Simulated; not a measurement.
Rh: the effect of functional

Rh:

```
Rh
1.0
     2.69407    0.00000    0.00000
    -1.34703    2.33313    0.00000
     0.00000    0.00000    4.36864
Rh
2
Direct
  0.33333 0.66667 0.25000
  0.66667 0.33333 0.75000
```

This isn't the form of Rh at room conditions, which is fcc.

The cell isn't the ideal one: volume scaled by 0.96.

Alike in all runs:

* Program: an electronic-structure code
* Task: single point
* Potentials or basis: all-electron LAPW, scalar-relativistic
* Basis error allowed: 0.001 eV/atom
* k mesh: 11 × 11 × 6
* Occupations: fermi-dirac, width 0.05 eV
* Spin: no spin polarisation

Question: One run gave: pressure -3.6 GPa. Which functional did it use?
A. PBEsol
B. r2SCAN
C. LDA

Answer: A.

```tsv
functional	cutoff	pressure (GPa)
LDA	278 eV (chosen from the basis error)	-9.7
PBEsol	278 eV (chosen from the basis error)	-3.6
r2SCAN	279 eV (chosen from the basis error)	0.8
```

Wall-clock times with 2 atoms in the input: PBEsol single point, 23 s; r2SCAN single point, 25 s; LDA single point, 26 s. They ran on one thread of Intel Xeon at 2.7 GHz. Each time covers all that its run computed. The hosts were shared with other jobs. The program was a development build.
